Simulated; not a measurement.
SrC₂: course of a relaxation

These are results of DFT PBEsol, scalar-relativistic, plane waves, PAW, not measurements. Run with 420 eV cutoff, 4×6×4 k-mesh, Gaussian smearing of 0.02 eV, no spin polarisation.

What was changed: biaxial strain in the a-b plane, c and atoms relaxed: -4.0 %.

Command:

```bash
dft run input.yaml --threads 1 --pin off --max-ram 2560MiB --backend cpu --events-out ev --progress --plain --runs-dir out
```

Input:

```yaml
crystal:
  lattice:
    - [6.6768764895, 0.0, 0.0]
    - [0.0, 4.1930291127, 0.0]
    - [-2.2352208284, 0.0, 7.5447612252]
  atoms:
    - { symbol: Sr, position: [0.0, 0.1704825482, 0.25] }
    - { symbol: Sr, position: [0.0, 0.8295174518, 0.75] }
    - { symbol: Sr, position: [0.5, 0.6704825482, 0.25] }
    - { symbol: Sr, position: [0.5, 0.3295174518, 0.75] }
    - { symbol: C, position: [0.7799203645, 0.6500976324, 0.0605574161] }
    - { symbol: C, position: [0.2200796355, 0.6500976324, 0.4394425839] }
    - { symbol: C, position: [0.2200796355, 0.3499023676, 0.9394425839] }
    - { symbol: C, position: [0.7799203645, 0.3499023676, 0.5605574161] }
    - { symbol: C, position: [0.2799203645, 0.1500976324, 0.0605574161] }
    - { symbol: C, position: [0.7200796355, 0.1500976324, 0.4394425839] }
    - { symbol: C, position: [0.7200796355, 0.8499023676, 0.9394425839] }
    - { symbol: C, position: [0.2799203645, 0.8499023676, 0.5605574161] }
basis:
  ecutwfc: 420
kpoints:
  mp_grid: { grid: [4, 6, 4] }
hamiltonian:
  xc: pbesol
scf:
  occupations: { method: gaussian, width: 0.02 }
output:
  forces: true
  stress: true
  eigenvalues: true
relax:
  adjacent_minimum: "off"
  f_tol: 0.008
  max_steps: 40
  cell: { stress_tol: 0.015, fix: [a, b, gamma] }
```

F is the free energy. Steps run on the plane waves of an earlier cell, but the last one, and at times one on the way, on a freshly chosen basis, so a repeated geometry can differ a little in energy. The held parts of the cell keep their stress, so P needn't end at zero.

Steps:

| step | F − F(1) (eV) | largest force component (eV/Å) | V (Å³/atom) | P (GPa) |
| --- | --- | --- | --- | --- |
| 1 | 0.0000 | 0.574 | 17.602 | 4.22 |
| 2 | 0.0005 | 0.262 | 18.244 | 0.97 |
| 3 | -0.0396 | 0.110 | 17.960 | 2.01 |
| 4 | -0.0410 | 0.014 | 17.934 | 1.99 |
| 5 | -0.0413 | 0.008 | 17.927 | 1.97 |
| 6 | -0.0415 | 0.014 | 17.921 | 1.95 |
| 7 | -0.0415 | 0.001 | 17.922 | 1.97 |
| 8 | -0.0472 | 0.001 | 17.922 | 2.00 |
| 9 | -0.0470 | 0.002 | 17.937 | 1.94 |
| 10 | -0.0472 | 0.002 | 17.937 | 1.94 |

Relaxed structure:

```cif
data_structure
_symmetry_space_group_name_H-M 'P 1'
_symmetry_Int_Tables_number 1
_cell_length_a 6.6769
_cell_length_b 4.1930
_cell_length_c 7.9694
_cell_angle_alpha 90.000
_cell_angle_beta 105.264
_cell_angle_gamma 90.000
_cell_volume 215.24
loop_
_atom_site_label
_atom_site_type_symbol
_atom_site_fract_x
_atom_site_fract_y
_atom_site_fract_z
_atom_site_occupancy
Sr1 Sr 0.00000 0.16709 0.25000 1
Sr2 Sr 0.00000 0.83291 0.75000 1
Sr3 Sr 0.50000 0.66709 0.25000 1
Sr4 Sr 0.50000 0.33291 0.75000 1
C1 C 0.78279 0.65331 0.06140 1
C2 C 0.21721 0.65331 0.43860 1
C3 C 0.21721 0.34669 0.93860 1
C4 C 0.78279 0.34669 0.56140 1
C5 C 0.28279 0.15331 0.06140 1
C6 C 0.71721 0.15331 0.43860 1
C7 C 0.71721 0.84669 0.93860 1
C8 C 0.28279 0.84669 0.56140 1
```

The structure is monoclinic, space group C2/c (No. 15). Conventional cell: a = 6.677 Å, b = 4.193 Å, c = 7.969 Å, α = 90.00°, β = 105.26°, γ = 90.00°. Sr (site symmetry 2) has 8 C at 2.71 to 3.01 Å as nearest neighbours. C (site symmetry 1) has 1 C at 1.26 Å as nearest neighbours.

The run converged. Time: 4.5 min on 1 thread of Arm Neoverse V1, with other jobs on the host, peak memory 0.6 GiB.